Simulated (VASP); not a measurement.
Runs of VASP 6.6.1 on LiBr. It takes space group Fm-3m (No. 225, cubic). The conventional cell has a = 5.501 Å, b = 5.501 Å, c = 5.501 Å, α = 90.00°, β = 90.00°, γ = 90.00°. Br (site symmetry m-3m) has 6 Li at 2.75 Å as nearest neighbours. Li (site symmetry m-3m) is surrounded by 6 Br at 2.75 Å. 

```tsv
task	level	potentials or basis	spin	cell	k mesh	cutoff (eV)	smearing	cutoff of the response function	frequency points	empty bands	GW scheme	GW iterations	gap on the mesh (eV)	pressure (GPa)
single point	BLYP	VASP PAW PBE potentials, release 64 (Br, Li_sv)	off	as given	8 × 8 × 8	520	gaussian 0.05 eV	-	-	-	-	-	5.12	-
single point	PBE	VASP PAW PBE potentials, release 64 (Br_GW, Li_GW)	off	as given	5 × 5 × 5	450	gaussian 0.02 eV	-	-	-	-	-	4.91	0.2
single point	PBE	VASP PAW PBE potentials, release 64 (Br, Li)	off	as given	8 × 8 × 8	500	gaussian 0.05 eV	-	-	-	-	-	(a)	0.2
single point	vdW-DF2	VASP PAW PBE potentials, release 64 (Br, Li_sv)	collinear, ferromagnetic start	as given	8 × 8 × 8	520	tetrahedron	-	-	-	-	-	5.01	-
```

Q: Estimate the missing entries.

A: (a) 4.94.

Caveats: the cutoff is under 1.25 times the usual one of these potentials, so pressure, stress and relaxed cells hold a basis-set (Pulay) error (some runs); the PAW data sets were made with another functional, which shifts forces and pressure a little (some runs).

A k mesh can miss the band edges, and the runs leave out spin-orbit coupling on Br.

The runs don't all hold the same shells in valence.

Wall times with 2 atoms in the input: PBE single point (2 runs), 3.5 to 5.2 s each; BLYP single point, 23 s; vdW-DF2 single point, 51 s. They ran on one MPI rank of AMD EPYC 9R45 (Zen 5). Launch command of the longest: `mpirun -np 1 vasp_std > vasp.out`. The times give a sense of scale, and aren't a controlled comparison. The hosts were shared with other jobs, which can slow a run.
